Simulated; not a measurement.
AlGaN2: moving Ga off its site

AlGaN2, P-4m2, a = 3.141 Å, c = 4.424 Å (as given, not relaxed at this level: 5.1 GPa). The structure is a Materials Project entry; whether it is the stable form wasn't checked. The program: PBE, PAW, 420 eV, Γ-centred 10×10×6 mesh on 4 atoms, Gaussian smearing 0.05 eV; no spin polarisation.

```yaml
crystal:
  lattice:
    - [3.14088, 0.00000, 0.00000]
    - [0.00000, 3.14088, 0.00000]
    - [0.00000, 0.00000, 4.42384]
  atoms:
    - { symbol: Al, position: [0.50000, 0.50000, 0.50000] }
    - { symbol: Ga, position: [0.00000, 0.00000, 0.00000] }
    - { symbol: N, position: [0.50000, 0.00000, 0.73826] }
    - { symbol: N, position: [0.00000, 0.50000, 0.26174] }
```

Atom 2 (Ga) moves by x along the unit vector (0.000, 1.000, 0.000), with its periodic images; all else is held. y is the free energy of the cell over the start, F the force along the path summed over the moved atoms. Symmetry makes y even in x.

| x (Å) | y (meV) | F (eV/Å) |
| --- | --- | --- |
| -0.3000 | ? | ? |
| -0.1500 | 151.0 | 2.05 |
| 0.0000 | 0.0 | 0.00 |
| 0.0375 | 9.3 | -0.50 |
| 0.0750 | 37.3 | -1.00 |
| 0.1125 | 84.3 | -1.51 |
| 0.1875 | 238.2 | -2.60 |
| 0.2250 | 346.7 | -3.19 |
| 0.2625 | 478.0 | -3.82 |

Q: Fit y = c2 x² + c4 x⁴ to the energies of the other rows, give the force constant, and predict energy and force of the missing row.

A: Least squares on the rows shown. y = 6603.5 x² + 4840.6 x⁴. The force constant is 2 c2 = 13.2 eV/Å², for the cell as given, at 5.1 GPa (for all images moving together, not for a lone atom). The force −dy/dx at the missing row is 4.48 eV/Å (computed 4.48). At x = -0.3000 the fit asked for gives 633.5 meV. The run gave 633.4 meV, so the fit is 0.1 meV too high, a small miss on the scale of the series.

Cost: 9 runs of about 1.8 core-minutes in all, on Arm Neoverse V2 (shared hosts).